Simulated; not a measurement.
SCF questions for Fe

System: Fe, a measured crystal structure (space group Fm-3m); the cell holds 1 atom. The computed pressure is over 10 GPa in size, so the cell is far from the computed equilibrium volume. Source: COD entry 9014476, which need not be the ambient phase.

```yaml
crystal:
  lattice:
    - [0.00000, 1.79750, 1.79750]
    - [1.79750, 0.00000, 1.79750]
    - [1.79750, 1.79750, 0.00000]
  atoms:
    - { symbol: Fe, position: [0.00000, 0.00000, 0.00000] }
```

Numbers behind element symbols give the atom's place in this list.

These are results of a development build ahead of 0.2.0, DFT, PBE, PAW, plane waves, scalar-relativistic, not measurements.

```yaml
plane_wave_cutoff: 420 eV
k_point_mesh: 13×13×13 (Γ-centred)
occupations: Fermi–Dirac smearing, 0.05 eV
valence_electrons: 16
spin: off
```

The starting density is a sum of atomic densities corrected by a trained network, so it is already close to self-consistency.

Spin is off, though the compound may be magnetic.

Default run: converged in 6 iterations, with no gap on the k-mesh. The search for lower states is off, and runs that name a mixer don't switch to direct minimisation.

(1) What happens with k-point mesh 7x7x7 (limit 70 iterations)?

(2) What happens with 0 bands beyond the filled ones (limit 70 iterations)?

(3) What happens with linear mixing, β 1.0, Kerker (limit 70 iterations)?

Results:

(1) Converged in 6 iterations: free energy shifted by +22.6 meV/atom, pressure -25.8 GPa against -26.6.

(2) Input refused. inconsistent input (scf.n_extra_bands, scf.occupations.method): n_bands = 8 leaves no empty band above the 8 bands per channel that the deck's 16 electrons occupy, and the occupations search for the Fermi level (a smearing at a finite width, or tetrahedra): [...]

(3) Not converged after 70 iterations. The run falls into a cycle of 2 steps and the residual stays around 3e+02 eV: the energy estimate swings by 29 eV, as each step overshoots and the next one undoes it.
